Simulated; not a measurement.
input.yaml

```yaml
crystal:
  lattice:
    - [4.6399017253, 0.0, 0.0]
    - [0.0, 4.6399017253, 0.0]
    - [0.0, 0.0, 4.6399017253]
  atoms:
    - { symbol: Cs, position: [0.0, 0.0, 0.0] }
    - { symbol: I, position: [0.5, 0.5, 0.5] }
    - { symbol: O, position: [0.0, 0.0, 0.5] }
    - { symbol: O, position: [0.5, 0.0, 0.0] }
    - { symbol: O, position: [0.0, 0.5, 0.0] }
basis:
  ecutwfc: 420
kpoints:
  mp_grid: { grid: [8, 8, 8] }
hamiltonian:
  xc: pbe
scf:
  occupations: { method: gaussian, width: 0.1 }
output:
  forces: true
  stress: true
  eigenvalues: true
```

It can be run as
```bash
dft run input.yaml --threads 1 --pin off --backend cpu --events-out ev --progress --plain --runs-dir out  # memory cap (--max-ram) not shown
```

All numbers below come from DFT PBE, scalar-relativistic, plane waves, PAW.

Part of what the program printed, abridged:

```
Pseudopotentials: kind: paw
Pseudopotential: Cs, paw, valence charge 9, recommended cutoff 420 eV (normal)
Pseudopotential: I, paw, valence charge 17, recommended cutoff 420 eV (normal)
Pseudopotential: O, paw, valence charge 6, recommended cutoff 420 eV (normal)
Functional definition: PBE
Crystal: 5 atoms, lattice volume = 99.891 Å³
Basis set: ecut = 420 eV, 1935 PW (Γ), exchange–correlation on 64×64×64 points (8 copies of the dense FFT grid, shifted against one another)
Bands: 27, of which v1, the nominal top of the filled ones, is band 22 counted from 1 (21 counted from 0)
Symmetry: 48 space group operations
Space group: Pm-3m (ITA 221), of the structure as read, at distance tolerance 4.6e-5 Å
k-points: 35 of 512
Initial density: superposition of atomic densities (neutral atoms: chi_scale 0, normalization atom), corrected by the library's trained network
Initial wavefunctions: pseudopotential atomic-orbital guess
Functional: x = pbe(κ = 0.804, μ = 0.21951497), c = pbe(β = 0.06672455)
SCF iter   1: F=—  HF=-14873.578828 eV  |F-HF|=—  |Δ(HF+E_count)|=         —  Δρ=1.87e-2  dr2=4.61e-1  ethr=1.77e-3  ⟨swp⟩=6.8  Hψ=4713  notcnv=0
SCF iter   2: F=—  HF=-14873.514678 eV  |F-HF|=—  |Δ(HF+E_count)|=   6.42e-2  Δρ=8.65e-3  dr2=2.90e-2  ethr=1.05e-3  ⟨swp⟩=2.6  Hψ=1376  notcnv=0  defer=8
SCF iter   3: F=—  HF=-14873.510465 eV  |F-HF|=—  |Δ(HF+E_count)|=   4.21e-3  Δρ=2.60e-3  dr2=1.43e-2  ethr=6.59e-5  ⟨swp⟩=1.2  Hψ=944  notcnv=0  defer=8
SCF iter   4: F=—  HF=-14873.509183 eV  |F-HF|=—  |Δ(HF+E_count)|=   1.28e-3  Δρ=7.61e-4  dr2=6.15e-4  ethr=3.25e-5  ⟨swp⟩=1.0  Hψ=937  notcnv=0  defer=8
SCF iter   5: F=—  HF=-14873.509097 eV  |F-HF|=—  |Δ(HF+E_count)|=   8.56e-5  Δρ=6.50e-4  dr2=5.94e-4  ethr=1.40e-6  ⟨swp⟩=2.3  Hψ=1420  notcnv=0  defer=8
SCF iter   6: F=—  HF=-14873.509053 eV  |F-HF|=—  |Δ(HF+E_count)|=   4.43e-5  Δρ=3.00e-4  dr2=1.31e-4  ethr=1.35e-6  ⟨swp⟩=1.0  Hψ=937  notcnv=0  defer=8
SCF iter   7: F=—  HF=-14873.509041 eV  |F-HF|=—  |Δ(HF+E_count)|=   1.16e-5  Δρ=4.56e-5  dr2=3.96e-6  ethr=2.98e-7  ⟨swp⟩=1.0  Hψ=937  notcnv=0  defer=8
SCF iter   8: F=—  HF=-14873.508791 eV  |F-HF|=—  |Δ(HF+E_count)|=   2.50e-4  Δρ=9.41e-6  dr2=1.38e-7  ethr=9.00e-9  ⟨swp⟩=2.6  Hψ=1491  notcnv=0  defer=8
SCF iter   9: F=-14873.508791 eV  HF=-14873.508791 eV  |F-HF|=2.06e-9  |Δ(HF+E_count)|=   4.21e-9  Δρ=1.61e-6  dr2=3.05e-9  ethr=2.27e-10  ⟨swp⟩=7.5  Hψ=4097  notcnv=0
SCF 1 converged in 9 iterations: F = -14873.508791 eV  dr2 = 3.05e-9
SCF converged after 9 iterations
Free energy (F): -14873.508791 eV
Harris-Foulkes:  -14873.508791 eV  (|F-HF|=2.06e-9)
Internal energy: -14873.460875 eV  (E = F + TS)
E sigma→0 (E₀):  -14873.484833 eV
Entropy (-TS):   -0.047917 eV (-9.583 meV/atom)
Fermi energy:    5.301679 eV
--- Per-component energies (eV) ---
  E_band       = -448.030145
  E_kinetic    = 841.378717
  E_local      = -2988.062006  (includes V_loc(G=0)·N_el)
  E_nonlocal   = 83.661347
  E_hartree    = 1339.592798
  E_xc         = -518.130191
  E_vxc        = -530.311317  (∫ρ·V_xc dr)
  E_paw        = -10349.975940  (= ΣΔE_a)
  E_vpaw       = -533.890821  (= ΣTr[D̂ρ^β])
  E_aug_tail   = 0.006987  (compensation charges beyond the density's cutoff)
  E_ewald      = -3281.932586
  E_smearing   = -0.047917  (= −TS)
--- Forces (eV/Å), atoms counted from 1 ---
  atom   1  Cs     0.00000000     0.00000000     0.00000000
  atom   2  I      0.00000000     0.00000000     0.00000000
  atom   3  O      0.00000000     0.00000000     0.00000000
  atom   4  O      0.00000000     0.00000000     0.00000000
  atom   5  O      0.00000000     0.00000000     0.00000000
--- Stress (GPa, compression-positive) ---
       -2.413974       0.000000       0.000000
        0.000000      -2.413974       0.000000
        0.000000       0.000000      -2.413974
  P = ⅓ Tr σ = -2.4140 GPa (-24.140 kbar)
--- Band table (eV; the first three rows and the last of 35) ---
  k-point 0: bands = ["-39.6176", "-39.6176", "-39.6168", "-39.6168", "-39.6168", "-15.6385", "-11.0982", "-11.0982", "-9.6571", "-6.4050", "-3.1269", "-3.1269", "-3.1269", "3.0880", "3.0880", "3.0880", "4.0538", "4.0538", "4.0538", "5.5514", "5.5514", "5.5514", "7.0703", "7.0703", "7.0703", "12.8746", "12.8746"]
  k-point 1: bands = ["-39.6176", "-39.6175", "-39.6169", "-39.6169", "-39.6168", "-15.6067", "-11.1528", "-11.0975", "-9.7506", "-6.4157", "-3.1135", "-3.1135", "-2.7867", "3.0914", "3.0914", "3.1461", "4.0255", "4.0255", "4.0287", "5.3086", "5.5062", "5.5062", "6.6765", "7.0391", "7.0391", "13.0063", "13.0923"]
  k-point 2: bands = ["-39.6176", "-39.6175", "-39.6169", "-39.6169", "-39.6168", "-15.5258", "-11.3102", "-11.0960", "-9.9252", "-6.4418", "-3.0806", "-3.0806", "-1.8965", "3.0875", "3.0875", "3.3180", "3.9700", "3.9742", "3.9742", "4.6299", "5.3980", "5.3980", "5.7782", "6.9669", "6.9669", "13.2915", "13.3490"]
  k-point 34: bands = ["-39.6174", "-39.6174", "-39.6169", "-39.6169", "-39.6169", "-14.8066", "-11.5510", "-11.5510", "-11.5510", "-6.3884", "0.2024", "0.2024", "0.2024", "1.7417", "1.7417", "1.7417", "2.3986", "2.3986", "4.1818", "4.5736", "4.5736", "4.5736", "5.6899", "5.6899", "5.6899", "14.3740", "14.3740"]
```

The calculation finished and met its thresholds.

Spin polarisation was left out, and a magnetic state may lie lower.

Cost: the PBE single point behind this (5 atoms in its input) took 5.4 s (wall time) on one thread (processor not recorded). The program was a development build.
